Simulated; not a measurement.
# HfPbO3: the cell at several levels of theory

How does the equilibrium cell of HfPbO3 (database structure) depend on the functional? It is relaxed with PBE, r2SCAN and PBEsol.

Code: an electronic-structure code. PAW datasets, plane waves, zero pressure. Spin-unpolarised throughout; all numbers are computed.

### Step 1. Starting point

Space group Pm-3m (No. 221), cubic; a = 4.155 Å in the conventional setting, 14.35 Å³ an atom. Near Hf stand 6 O at 2.08 Å; near Pb stand 12 O at 2.94 Å; near O stand 2 Hf at 2.08 Å and 4 Pb at 2.94 Å.

As a file:

```cif
data_structure
_symmetry_space_group_name_H-M 'P 1'
_symmetry_Int_Tables_number 1
_cell_length_a 4.1555
_cell_length_b 4.1555
_cell_length_c 4.1555
_cell_angle_alpha 90.000
_cell_angle_beta 90.000
_cell_angle_gamma 90.000
_cell_volume 71.76
loop_
_atom_site_label
_atom_site_type_symbol
_atom_site_fract_x
_atom_site_fract_y
_atom_site_fract_z
_atom_site_occupancy
Hf1 Hf 0.50000 0.50000 0.50000 1
Pb1 Pb 0.00000 0.00000 0.00000 1
O1 O 0.00000 0.50000 0.50000 1
O2 O 0.50000 0.00000 0.50000 1
O3 O 0.50000 0.50000 0.00000 1
```

### Step 2. Relaxing with PBE

input.yaml reads:

```yaml
crystal:
  lattice:
    - [4.155481, 0.0, 0.0]
    - [0.0, 4.155481, 0.0]
    - [0.0, 0.0, 4.155481]
  atoms:
    - { symbol: Hf, position: [0.5, 0.5, 0.5] }
    - { symbol: Pb, position: [0.0, 0.0, 0.0] }
    - { symbol: O, position: [0.0, 0.5, 0.5] }
    - { symbol: O, position: [0.5, 0.0, 0.5] }
    - { symbol: O, position: [0.5, 0.5, 0.0] }
kpoints:
  mp_grid: { grid: [6, 6, 6] }
hamiltonian:
  xc: pbe
scf:
  occupations: { method: fermi_dirac, width: 0.02 }
relax:
  f_tol: 0.005
  cell: {}
```

Command:

```sh
dft run input.yaml --threads 4 --pin off --max-ram 6451MiB --backend cpu --events-out ev --progress --plain --runs-dir out
```

Standard output (excerpt; [...] marks lines left out):

```text
Warning: RAYON_NUM_THREADS=4 ignored (pool sized by the plan → 4); use --threads N
[...]
Pseudopotentials: kind: paw
Pseudopotential: Hf, paw, valence charge 26, recommended cutoff 420 eV (normal), Hf.paw
Pseudopotential: Pb, paw, valence charge 14, recommended cutoff 420 eV (normal), Pb.paw
Pseudopotential: O, paw, valence charge 6, recommended cutoff 420 eV (normal), O.paw
Functional definition: PBE
[...]
Crystal: 5 atoms, lattice volume = 71.757 Å³
Basis set: ecut = 420 eV, 1365 PW (Γ), exchange–correlation on 60×60×60 points (8 copies of the dense FFT grid, shifted against one another)
Bands: 35, of which v1, the nominal top of the filled ones, is band 29 counted from 1 (28 counted from 0)
Symmetry: 48 space group operations
Space group: Pm-3m (ITA 221), of the structure as read, at distance tolerance 4.2e-5 Å
k-points: 20 of 216
[...]
SCF iter   1: F=—  HF=-29335.020837 eV  |F-HF|=—  |Δ(HF+E_count)|=         —  Δρ=1.91e-3  dr2=5.70e-3  ethr=1.77e-3  ⟨swp⟩=6.7  Hψ=2724  notcnv=0
[...]
relax step   1: F+E_penalty+E_count = -29335.01977044 eV  Δ(F+E_penalty+E_count) = +0.000e0 eV  max|allowed force component| = 4.918e-28 eV/Å  Δτ_max = 0.0000 Å  P = +1.244 GPa  Ω = 71.757 Å³  (7 SCF iters, dr2 threshold 1.00e-7 eV, accepted)
[...]
SCF converged after 6 iterations
Free energy (F): -29335.021788 eV
[...]
E sigma→0 (E₀):  -29335.021788 eV
Fermi energy:    12.327712 eV
[...]
--- Forces (eV/Å), atoms counted from 1 ---
  atom   1  Hf    -0.00000000     0.00000000     0.00000000
  atom   2  Pb     0.00000000    -0.00000000    -0.00000000
  atom   3  O     -0.00000000    -0.00000000     0.00000000
  atom   4  O      0.00000000    -0.00000000     0.00000000
  atom   5  O      0.00000000    -0.00000000     0.00000000
[...]
--- Stress (GPa, compression-positive) ---
        0.039066       0.000000       0.000000
        0.000000       0.039066      -0.000000
        0.000000      -0.000000       0.039066
  P = ⅓ Tr σ = 0.0391 GPa (0.391 kbar)
--- Relaxed structure (3 steps of the walk, 3 accepted, 1 SCFs on fresh bases) ---
  F+E_penalty+E_count = -29335.02178773 eV   max|allowed force component| = 2.019e-29 eV/Å   (the final SCF, on the basis selected at the relaxed cell)
  cell:  # Å, volume = 72.2828 Å³
    - [4.165606454199566, -2.407412430484045e-35, -6.419766481290786e-35]
    - [-1.5246945393065616e-34, 4.165606454199566, 1.6049416203226965e-35]
    - [-9.62964972193618e-35, 1.6049416203226965e-35, 4.165606454199566]
  atoms:
    - { symbol: Hf, position: [0.5, 0.5, 0.5] }
    - { symbol: Pb, position: [-2.518172833527011e-34, 3.707739141427016e-35, 5.407119581242416e-35] }
    - { symbol: O, position: [2.3482347895575534e-34, 0.5, 0.5] }
    - { symbol: O, position: [0.5, -4.016717403202999e-35, 0.5] }
    - { symbol: O, position: [0.5, 0.5, -1.5448913089237552e-35] }
```

It took 4.1 s on 4 threads of Arm Neoverse V1, shared host; peak memory 0.43 GiB.

The path of the relaxation:

| step | energy change (meV/atom) | largest force (eV/Å) | pressure (GPa) | volume (Å³/atom) |
| --- | --- | --- | --- | --- |
| 1 | 0.0 | 0.0000 | 1.24 | 14.351 |
| 2 | 0.2 | 0.0000 | -0.58 | 14.506 |
| 3 | 0.0 | 0.0000 | -0.01 | 14.457 |
| 4 | -0.4 | 0.0000 | 0.04 | 14.457 |

Step 4 solves the same cell on a plane-wave basis chosen anew, so the energy can jump there without a move.

The table lists every geometry solved, with passes on a fresh basis, whose energies don't compare exactly with the rows above.

```
                       before   after   change
                a (Å)   4.155   4.166  +0.24 %
     volume (Å³/atom)  14.351  14.457  +0.73 %
shortest distance (Å)   2.078   2.083  +0.24 %
          space group   Pm-3m   Pm-3m     same
```

### Step 3. r2SCAN: cell and atoms

The cell of step 2 is the starting point.

input.yaml, as its differences from that of step 2:

```diff
@@ -2,5 +2,5 @@
   lattice:
-    - [4.155481, 0.0, 0.0]
-    - [0.0, 4.155481, 0.0]
-    - [0.0, 0.0, 4.155481]
+    - [4.1656064542, 0.0, 0.0]
+    - [0.0, 4.1656064542, 0.0]
+    - [0.0, 0.0, 4.1656064542]
   atoms:
@@ -14,3 +14,3 @@
 hamiltonian:
-  xc: pbe
+  xc: r2scan
 scf:
```

Command:

```sh
dft run input.yaml --threads 4 --pin off --max-ram 6451MiB --backend cpu --events-out ev --progress --plain --runs-dir out
```

Standard output:

```text
Warning: RAYON_NUM_THREADS=4 ignored (pool sized by the plan → 4); use --threads N
Engine: dft, aarch64-unknown-linux-gnu
[... 1 set-up line as earlier in the session ...]
Pseudopotential: Hf, paw, valence charge 26, recommended cutoff 500 eV (meta_gga), Hf.paw
Pseudopotential: Pb, paw, valence charge 14, recommended cutoff 500 eV (meta_gga), Pb.paw
Pseudopotential: O, paw, valence charge 6, recommended cutoff 500 eV (meta_gga), O.paw
Functional definition: r2SCAN
  parameter k0 = 0.174
  parameter k1 = 0.065
  parameter a1 = 4.9479
  exchange = r2scan_x(k0 = k0, k1 = k1, a1 = a1)
  correlation = r2scan_c
Crystal: 5 atoms, lattice volume = 72.283 Å³
Basis set: ecut = 500 eV, 1839 PW (Γ), exchange–correlation on 128×128×128 points (64 copies of the dense FFT grid, shifted against one another)
Bands: 35, of which v1, the nominal top of the filled ones, is band 29 counted from 1 (28 counted from 0)
[... 2 set-up lines as earlier in the session ...]
k-points: 20 of 216
Non-local potential: Hf, projectors of the file, l = 0: 3, l = 1: 2, l = 2: 2, l = 3: 3
Non-local potential: Pb, projectors of the file, l = 0: 2, l = 1: 2, l = 2: 2, l = 3: 2
Non-local potential: O, projectors of the file, l = 0: 2, l = 1: 2, l = 2: 1
PAW form: soft (Blöchl's): semilocal exchange-correlation on the pseudo side does not see the compensation charge
PAW frozen core: Hf, regenerated for the run's functional (the file was generated under x = pbe(κ = 0.804, μ = 0.2195149727645171), c = pbe(β = 0.06672455060314922))
PAW frozen core: Pb, regenerated for the run's functional (the file was generated under x = pbe(κ = 0.804, μ = 0.2195149727645171), c = pbe(β = 0.06672455060314922))
PAW frozen core: O, regenerated for the run's functional (the file was generated under x = pbe(κ = 0.804, μ = 0.2195149727645171), c = pbe(β = 0.06672455060314922))
PAW one-centre angular grid: Hf, 974 points (default); XC on 160 Gauss nodes
PAW one-centre angular grid: Pb, 590 points (default); XC on 160 Gauss nodes
PAW one-centre angular grid: O, 302 points (default); XC on 160 Gauss nodes
Initial density: superposition of atomic densities (neutral atoms: chi_scale 0, normalization atom), corrected by the library's trained network
Initial wavefunctions: pseudopotential atomic-orbital guess
Functional: x = r2scan, c = r2scan; τ floored in thin density (d = 2e-4 eV/Å³)
SCF iter   1: F=—  HF=-29365.405135 eV  |F-HF|=—  |Δ(HF+E_count)|=         —  Δρ=1.00e-2  dr2=7.95e-2  dr2_τ=2.23e-1  ethr=1.77e-3  ⟨swp⟩=6.5  Hψ=2743  notcnv=0
preconditioner: auto → Resta (q_TF=auto, 2.630 Å⁻¹)  ε∞=4.5  [insulator: Δε(μ)=3.052 eV  Ē_g=17.428 eV  σ=0.020 eV  W_gap=1.00  n_scr=26 (ndim 8)  ℏωp=32.7 eV  f_vac=0.006  D(μ)=0.00/eV (n_scr^D=0)  ε∞_Penn≈4.5]
SCF iter   2: F=—  HF=-29365.442286 eV  |F-HF|=—  |Δ(HF+E_count)|=   3.72e-2  Δρ=4.90e-3  dr2=1.39e-2  dr2_τ=2.11e-3  ethr=1.37e-4  ⟨swp⟩=2.1  Hψ=1532  notcnv=0  defer=30
SCF iter   3: F=—  HF=-29365.440504 eV  |F-HF|=—  |Δ(HF+E_count)|=   1.78e-3  Δρ=2.91e-3  dr2=4.13e-3  dr2_τ=3.67e-4  ethr=2.39e-5  ⟨swp⟩=2.0  Hψ=1100  notcnv=0  defer=10
automatic band count: iteration 3 solves 34 bands in place of 35: the levels show a gap, and the empty bands left out lie too high to hold charge; the band table lists the bands solved (type scf.n_extra_bands for more)
SCF iter   4: F=—  HF=-29365.439853 eV  |F-HF|=—  |Δ(HF+E_count)|=   6.51e-4  Δρ=6.97e-4  dr2=5.73e-4  dr2_τ=8.84e-5  ethr=7.13e-6  ⟨swp⟩=2.0  Hψ=1112  notcnv=0  defer=10
SCF iter   5: F=—  HF=-29365.439753 eV  |F-HF|=—  |Δ(HF+E_count)|=   1.00e-4  Δρ=2.88e-4  dr2=4.15e-5  dr2_τ=4.65e-6  ethr=9.89e-7  ⟨swp⟩=2.0  Hψ=1014  notcnv=0  defer=10
SCF iter   6: F=—  HF=-29365.439770 eV  |F-HF|=—  |Δ(HF+E_count)|=   1.74e-5  Δρ=6.54e-5  dr2=2.90e-6  dr2_τ=2.99e-7  ethr=7.15e-8  ⟨swp⟩=2.0  Hψ=1118  notcnv=0  defer=9
SCF iter   7: F=—  HF=-29365.439771 eV  |F-HF|=—  |Δ(HF+E_count)|=   6.87e-7  Δρ=1.85e-5  dr2=2.38e-7  dr2_τ=1.88e-8  ethr=5.00e-9  ⟨swp⟩=2.0  Hψ=1167  notcnv=0  defer=9
SCF iter   8: F=-29365.439771 eV  HF=-29365.439771 eV  |F-HF|=6.34e-9  |Δ(HF+E_count)|=   6.02e-9  Δρ=2.75e-6  dr2=4.64e-9  dr2_τ=2.47e-10  ethr=1.72e-10  ⟨swp⟩=4.1  Hψ=2502  notcnv=0
SCF 1 converged in 8 iterations: F = -29365.439771 eV  dr2 = 4.64e-9
relax step   1: F+E_penalty+E_count = -29365.43977109 eV  Δ(F+E_penalty+E_count) = +0.000e0 eV  max|allowed force component| = 4.475e-29 eV/Å  Δτ_max = 0.0000 Å  P = -4.116 GPa  Ω = 72.283 Å³  (8 SCF iters, dr2 threshold 1.00e-7 eV, accepted)
Crystal: 5 atoms, lattice volume = 69.691 Å³
Basis set: ecut = 500 eV, 1791 PW (Γ), exchange–correlation on 128×128×128 points (64 copies of the dense FFT grid, shifted against one another)
Initial density: handed on by an earlier stage of this run
Initial wavefunctions: those handed on with the density
iter 1 solved again at ethr=3.58e-5 eV; its pass at ethr=3.10e-3 eV (dr2=2.08e-2 eV) is discarded
SCF iter   1: F=—  HF=-29365.409077 eV  |F-HF|=—  |Δ(HF+E_count)|=         —  Δρ=4.26e-3  dr2=2.10e-2  dr2_τ=5.78e-2  ethr=3.58e-5  ⟨swp⟩=1.9  Hψ=3784  notcnv=0
automatic band count: iteration 1 solves 33 bands in place of 35: the levels show a gap, and the empty bands left out lie too high to hold charge; the band table lists the bands solved (type scf.n_extra_bands for more)
preconditioner: auto → Resta (q_TF=auto, 2.646 Å⁻¹)  ε∞=4.9  [insulator: Δε(μ)=2.978 eV  Ē_g=16.803 eV  σ=0.020 eV  W_gap=1.00  n_scr=26 (ndim 8)  ℏωp=33.3 eV  f_vac=0.004  D(μ)=0.00/eV (n_scr^D=0)  ε∞_Penn≈4.9]
SCF iter   2: F=—  HF=-29365.460026 eV  |F-HF|=—  |Δ(HF+E_count)|=   5.09e-2  Δρ=2.35e-3  dr2=6.95e-3  dr2_τ=1.30e-4  ethr=3.58e-5  ⟨swp⟩=2.5  Hψ=1261  notcnv=0
SCF iter   3: F=—  HF=-29365.458676 eV  |F-HF|=—  |Δ(HF+E_count)|=   1.35e-3  Δρ=1.49e-3  dr2=1.60e-3  dr2_τ=1.72e-4  ethr=1.20e-5  ⟨swp⟩=2.0  Hψ=1226  notcnv=0
SCF iter   4: F=—  HF=-29365.457448 eV  |F-HF|=—  |Δ(HF+E_count)|=   1.23e-3  Δρ=4.48e-4  dr2=1.32e-4  dr2_τ=1.25e-5  ethr=2.76e-6  ⟨swp⟩=2.0  Hψ=1310  notcnv=0
SCF iter   5: F=—  HF=-29365.457472 eV  |F-HF|=—  |Δ(HF+E_count)|=   2.37e-5  Δρ=2.17e-4  dr2=3.47e-5  dr2_τ=4.83e-6  ethr=2.28e-7  ⟨swp⟩=2.0  Hψ=1240  notcnv=0
SCF iter   6: F=—  HF=-29365.457464 eV  |F-HF|=—  |Δ(HF+E_count)|=   7.68e-6  Δρ=1.67e-4  dr2=1.29e-5  dr2_τ=2.04e-6  ethr=5.99e-8  ⟨swp⟩=2.0  Hψ=1160  notcnv=0
SCF iter   7: F=-29365.457461 eV  HF=-29365.457461 eV  |F-HF|=1.53e-7  |Δ(HF+E_count)|=   2.69e-6  Δρ=2.22e-5  dr2=2.66e-7  dr2_τ=3.49e-8  ethr=8.62e-10  ⟨swp⟩=3.2  Hψ=3045  notcnv=0
SCF 2 converged in 7 iterations: F = -29365.457461 eV  dr2 = 2.66e-7
relax step   2: F+E_penalty+E_count = -29365.45746106 eV  Δ(F+E_penalty+E_count) = -1.769e-2 eV  max|allowed force component| = 7.910e-29 eV/Å  Δτ_max = 0.0000 Å  P = +2.236 GPa  Ω = 69.691 Å³  energy of the carried Pulay correction = +8.103e-4 eV  (7 SCF iters, dr2 threshold 5.00e-7 eV, accepted)
Crystal: 5 atoms, lattice volume = 70.582 Å³
iter 1 solved again at ethr=4.65e-6 eV; its pass at ethr=3.10e-3 eV (dr2=2.70e-3 eV) is discarded
SCF iter   1: F=—  HF=-29365.457122 eV  |F-HF|=—  |Δ(HF+E_count)|=         —  Δρ=1.52e-3  dr2=2.70e-3  dr2_τ=7.23e-3  ethr=4.65e-6  ⟨swp⟩=1.9  Hψ=3682  notcnv=0
automatic band count: iteration 1 solves 33 bands in place of 35: the levels show a gap, and the empty bands left out lie too high to hold charge; the band table lists the bands solved (type scf.n_extra_bands for more)
preconditioner: auto → Resta (q_TF=auto, 2.640 Å⁻¹)  ε∞=4.9  [insulator: Δε(μ)=2.889 eV  Ē_g=16.659 eV  σ=0.020 eV  W_gap=1.00  n_scr=26 (ndim 8)  ℏωp=33.1 eV  f_vac=0.008  D(μ)=0.00/eV (n_scr^D=0)  ε∞_Penn≈4.9]
SCF iter   2: F=—  HF=-29365.463406 eV  |F-HF|=—  |Δ(HF+E_count)|=   6.28e-3  Δρ=8.31e-4  dr2=8.87e-4  dr2_τ=1.59e-5  ethr=4.65e-6  ⟨swp⟩=2.0  Hψ=1235  notcnv=0
SCF iter   3: F=—  HF=-29365.463214 eV  |F-HF|=—  |Δ(HF+E_count)|=   1.92e-4  Δρ=5.16e-4  dr2=1.94e-4  dr2_τ=1.92e-5  ethr=1.53e-6  ⟨swp⟩=2.0  Hψ=1163  notcnv=0
SCF iter   4: F=—  HF=-29365.463074 eV  |F-HF|=—  |Δ(HF+E_count)|=   1.39e-4  Δρ=1.55e-4  dr2=1.60e-5  dr2_τ=1.80e-6  ethr=3.34e-7  ⟨swp⟩=2.0  Hψ=1219  notcnv=0
SCF iter   5: F=—  HF=-29365.463078 eV  |F-HF|=—  |Δ(HF+E_count)|=   3.88e-6  Δρ=7.22e-5  dr2=3.96e-6  dr2_τ=5.11e-7  ethr=2.76e-8  ⟨swp⟩=2.0  Hψ=1240  notcnv=0
SCF iter   6: F=—  HF=-29365.463078 eV  |F-HF|=—  |Δ(HF+E_count)|=   7.31e-7  Δρ=6.67e-5  dr2=2.17e-6  dr2_τ=3.15e-7  ethr=6.82e-9  ⟨swp⟩=2.0  Hψ=1160  notcnv=0
SCF iter   7: F=-29365.463077 eV  HF=-29365.463077 eV  |F-HF|=2.35e-8  |Δ(HF+E_count)|=   4.54e-7  Δρ=8.57e-6  dr2=4.19e-8  dr2_τ=4.24e-9  ethr=8.62e-10  ⟨swp⟩=3.0  Hψ=2692  notcnv=0
SCF 3 converged in 7 iterations: F = -29365.463077 eV  dr2 = 4.19e-8
relax step   3: F+E_penalty+E_count = -29365.46307703 eV  Δ(F+E_penalty+E_count) = -5.616e-3 eV  max|allowed force component| = 9.519e-29 eV/Å  Δτ_max = 0.0000 Å  P = -0.089 GPa  Ω = 70.582 Å³  energy of the carried Pulay correction = +5.284e-4 eV  (7 SCF iters, dr2 threshold 5.00e-7 eV, accepted)
Crystal: 5 atoms, lattice volume = 70.547 Å³
iter 1 solved again at ethr=8.43e-9 eV; its pass at ethr=3.10e-3 eV (dr2=4.89e-6 eV) is discarded
SCF iter   1: F=—  HF=-29365.463089 eV  |F-HF|=—  |Δ(HF+E_count)|=         —  Δρ=6.16e-5  dr2=3.95e-6  dr2_τ=1.06e-5  ethr=8.43e-9  ⟨swp⟩=2.7  Hψ=3643  notcnv=0
automatic band count: iteration 1 solves 33 bands in place of 35: the levels show a gap, and the empty bands left out lie too high to hold charge; the band table lists the bands solved (type scf.n_extra_bands for more)
preconditioner: auto → Resta (q_TF=auto, 2.641 Å⁻¹)  ε∞=4.9  [insulator: Δε(μ)=2.915 eV  Ē_g=16.691 eV  σ=0.020 eV  W_gap=1.00  n_scr=26 (ndim 8)  ℏωp=33.1 eV  f_vac=0.007  D(μ)=0.00/eV (n_scr^D=0)  ε∞_Penn≈4.9]
SCF iter   2: F=—  HF=-29365.463098 eV  |F-HF|=—  |Δ(HF+E_count)|=   9.37e-6  Δρ=3.17e-5  dr2=1.18e-6  dr2_τ=2.93e-8  ethr=6.81e-9  ⟨swp⟩=2.0  Hψ=1160  notcnv=0
SCF iter   3: F=—  HF=-29365.463098 eV  |F-HF|=—  |Δ(HF+E_count)|=   2.83e-7  Δρ=1.66e-5  dr2=2.29e-7  dr2_τ=1.75e-8  ethr=2.03e-9  ⟨swp⟩=2.0  Hψ=1063  notcnv=0
SCF iter   4: F=-29365.463098 eV  HF=-29365.463098 eV  |F-HF|=4.11e-9  |Δ(HF+E_count)|=   1.54e-7  Δρ=5.06e-6  dr2=1.91e-8  dr2_τ=2.99e-9  ethr=3.41e-11  ⟨swp⟩=3.2  Hψ=3054  notcnv=0
SCF 4 converged in 4 iterations: F = -29365.463098 eV  dr2 = 1.91e-8
relax step   4: F+E_penalty+E_count = -29365.46309765 eV  Δ(F+E_penalty+E_count) = -2.062e-5 eV  max|allowed force component| = 2.406e-30 eV/Å  Δτ_max = 0.0000 Å  P = -0.002 GPa  Ω = 70.547 Å³  energy of the carried Pulay correction = +5.393e-4 eV  (4 SCF iters, dr2 threshold 1.98e-8 eV, accepted)
Initial wavefunctions: pseudopotential atomic-orbital guess (no wavefunctions were taken with the density)
iter 1 solved again at ethr=8.27e-8 eV; its pass at ethr=3.10e-3 eV (dr2=4.79e-5 eV) is discarded
SCF iter   1: F=—  HF=-29365.462528 eV  |F-HF|=—  |Δ(HF+E_count)|=         —  Δρ=5.97e-5  dr2=2.54e-7  dr2_τ=9.87e-7  ethr=8.27e-8  ⟨swp⟩=3.2  Hψ=4817  notcnv=0
preconditioner: auto → Resta (q_TF=auto, 2.641 Å⁻¹)  ε∞=4.6  [insulator: Δε(μ)=2.915 eV  Ē_g=17.345 eV  σ=0.020 eV  W_gap=1.00  n_scr=26 (ndim 8)  ℏωp=33.1 eV  f_vac=0.007  D(μ)=0.00/eV (n_scr^D=0)  ε∞_Penn≈4.6]
SCF iter   2: F=—  HF=-29365.462523 eV  |F-HF|=—  |Δ(HF+E_count)|=   5.01e-6  Δρ=3.15e-5  dr2=7.24e-8  dr2_τ=8.23e-8  ethr=4.38e-10  ⟨swp⟩=2.2  Hψ=1259  notcnv=0
SCF iter   3: F=—  HF=-29365.462523 eV  |F-HF|=—  |Δ(HF+E_count)|=   1.42e-7  Δρ=4.66e-6  dr2=2.77e-9  dr2_τ=2.66e-9  ethr=1.25e-10  ⟨swp⟩=2.0  Hψ=1200  notcnv=0
SCF iter   4: F=—  HF=-29365.462523 eV  |F-HF|=—  |Δ(HF+E_count)|=   3.81e-9  Δρ=8.29e-7  dr2=3.79e-10  dr2_τ=4.89e-11  ethr=4.77e-12  ⟨swp⟩=2.0  Hψ=1284  notcnv=0
SCF iter   5: F=—  HF=-29365.462523 eV  |F-HF|=—  |Δ(HF+E_count)|=  2.18e-11  Δρ=3.96e-7  dr2=6.80e-11  dr2_τ=1.81e-11  ethr=1.00e-12  ⟨swp⟩=2.0  Hψ=1266  notcnv=0
SCF iter   6: F=-29365.462523 eV  HF=-29365.462523 eV  |F-HF|=1.82e-11  |Δ(HF+E_count)|=  3.64e-12  Δρ=8.66e-8  dr2=5.50e-12  dr2_τ=7.40e-13  ethr=1.00e-12  ⟨swp⟩=4.0  Hψ=2492  notcnv=0
SCF 5 converged in 6 iterations: F = -29365.462523 eV  dr2 = 5.50e-12
relax step   5: F+E_penalty+E_count = -29365.46252336 eV  Δ(F+E_penalty+E_count) = +5.743e-4 eV  max|allowed force component| = 1.459e-29 eV/Å  Δτ_max = 0.0000 Å  P = +0.006 GPa  Ω = 70.547 Å³  stress off target by 6.14e-3 GPa  SCF on the basis re-selected at this cell (its energy is not comparable with the rows above)  (6 SCF iters)
basis re-selected at this cell: Δ(F+E_penalty+E_count) = +5.743e-4 eV, ΔP = +0.008 GPa vs the last step (what re-selecting the basis moved, of the pressure what is left beyond the Pulay correction that the steps carried, after the strain that the cell walked since its last selection, with what the two solves' SCF thresholds leave and, on support functions, any second-order correction that the steps lacked; it is no measure of the basis error at this ecutwfc). This SCF's stress stands 6.14e-3 GPa from its target on what of the cell is left free (relax.cell.stress_tol is 5.00e-2 GPa) and its largest allowed force component is 1.46e-29 eV/Å (relax.f_tol is 5.00e-3 eV/Å): within both
SCF converged after 6 iterations
Free energy (F): -29365.462523 eV
Harris-Foulkes:  -29365.462523 eV  (|F-HF|=1.82e-11)
Internal energy: -29365.462523 eV  (E = F + TS)
E sigma→0 (E₀):  -29365.462523 eV
Fermi energy:    12.642597 eV
--- Per-component energies (eV) ---
  E_band       = -101.621701
  E_kinetic    = 1235.478909
  E_local      = -8201.253709  (includes V_loc(G=0)·N_el)
  E_nonlocal   = -753.241057
  E_hartree    = 3677.567182
  E_xc         = -713.972198
  E_vxc        = -757.443278  (∫ρ·V_xc dr)
  E_paw        = -17861.708842  (= ΣΔE_a)
  E_vpaw       = 974.590400  (= ΣTr[D̂ρ^β])
  E_aug_tail   = 0.002880  (compensation charges beyond the density's cutoff)
  E_vtau       = 45.109874  (kinetic-family band-sum trace: ∫τ·v_τ [+ j·A + Jᵃ·Aᵃ] dr)
  E_ewald      = -6749.526890
  E_core_change = 1.191202  (= ΣΔE_core)
  E_smearing   = -0.000000  (= −TS)
  E_closure    = 0.000000  (closes the sum)
  Σ components = -29365.462523   (vs F -29365.462523, Δ=0.00e0)
--- Forces (eV/Å), atoms counted from 1 ---
  atom   1  Hf    -0.00000000    -0.00000000    -0.00000000
  atom   2  Pb    -0.00000000     0.00000000     0.00000000
  atom   3  O      0.00000000    -0.00000000     0.00000000
  atom   4  O     -0.00000000    -0.00000000    -0.00000000
  atom   5  O     -0.00000000     0.00000000     0.00000000
  max |Σ_I F_I| component: 3.22e-29 eV/Å
--- Stress (GPa, compression-positive) ---
        0.006136       0.000000       0.000000
       -0.000000       0.006136       0.000000
        0.000000       0.000000       0.006136
  P = ⅓ Tr σ = 0.0061 GPa (0.061 kbar)
--- Relaxed structure (4 steps of the walk, 4 accepted, 1 SCFs on fresh bases) ---
  F+E_penalty+E_count = -29365.46252336 eV   max|allowed force component| = 1.459e-29 eV/Å   (the final SCF, on the basis selected at the relaxed cell)
  cell:  # Å, volume = 70.5471 Å³
    - [4.131994883188273, -2.858802261199803e-34, 7.7037197775489426e-34]
    - [-2.2168256130707247e-34, 4.131994883188273, 0.0]
    - [5.135813185032629e-34, 3.209883240645393e-35, 4.131994883188273]
  atoms:
    - { symbol: Hf, position: [0.5, 0.5, 0.5] }
    - { symbol: Pb, position: [-2.513978261727562e-35, 1.0884273700458711e-35, -2.408025154312802e-37] }
    - { symbol: O, position: [1.435182992304865e-35, 0.5, 0.5] }
    - { symbol: O, position: [0.5, -2.8414696827685582e-36, 0.5] }
    - { symbol: O, position: [0.5, 0.5, -4.816050309746813e-37] }
```

It took 10 s on 4 threads of Arm Neoverse V1, shared host; peak memory 0.57 GiB.

Ionic steps:

| step | energy change (meV/atom) | largest force (eV/Å) | pressure (GPa) | volume (Å³/atom) |
| --- | --- | --- | --- | --- |
| 1 | 0.0 | 0.0000 | -4.12 | 14.457 |
| 2 | -3.5 | 0.0000 | 2.24 | 13.938 |
| 3 | -4.7 | 0.0000 | -0.09 | 14.116 |
| 4 | -4.7 | 0.0000 | 0.00 | 14.109 |
| 5 | -4.6 | 0.0000 | 0.01 | 14.109 |

Step 5 solves the same cell on a plane-wave basis chosen anew, so the energy can jump there without a move.

The table lists every geometry solved, with passes on a fresh basis, whose energies don't compare exactly with the rows above.

```
                       before   after   change
                a (Å)   4.166   4.132  -0.81 %
     volume (Å³/atom)  14.457  14.109  -2.40 %
shortest distance (Å)   2.083   2.066  -0.81 %
          space group   Pm-3m   Pm-3m     same
```

(Part 1 of 2 ends here.)
